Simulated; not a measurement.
A plane-wave DFT run (scalar-relativistic PAW potentials unless the input names others): input and command.

```yaml
crystal:
  lattice:
    - [2.1172982844, -1.2224340469, -0.0115975247]
    - [2.1172982844, 1.2224340469, -0.0115975247]
    - [-1.3916690928, 0.0, 3.3373019203]
  atoms:
    - { symbol: C, position: [0.8333830096, 0.8333830096, 0.0001497828] }
    - { symbol: C, position: [0.1666169904, 0.1666169904, 0.9998502172] }
basis:
  ecutwfc: 420
kpoints:
  mp_grid: { grid: [14, 14, 8] }
hamiltonian:
  xc: lda
scf:
  occupations: { method: fermi_dirac, width: 0.3 }
  n_extra_bands: 0
  max_iter: 60
output:
  forces: true
  eigenvalues: true
  stress: true
```

```bash
dft run input.yaml --threads 1 --pin off --max-ram 3072MiB --backend cpu --events-out ev --progress --plain --runs-dir out
```

Task: Will this input run?

Result: The program refuses it, because of too few bands (scf.n_extra_bands: not typed → 0). Also changed, but not at fault: scf.occupations: {"method": "gaussian", "width": 0.02} → {"method": "fermi_dirac", "width": 0.3}. With the sound run's settings it is accepted.

Abridged log:
```
Error: inconsistent input (scf.n_extra_bands, scf.occupations.method): n_bands = 4 leaves no empty band above the 4 bands per channel that the deck's 8 electrons occupy, and the occupations search for the Fermi level (a smearing at a finite width, or tetrahedra): a level found among occupied bands alone can fill a metal as an insulator; raise scf.n_extra_bands until at least 5 bands are solved (omitted, it auto-derives to 8) (see scf.n_extra_bands in the input reference)
```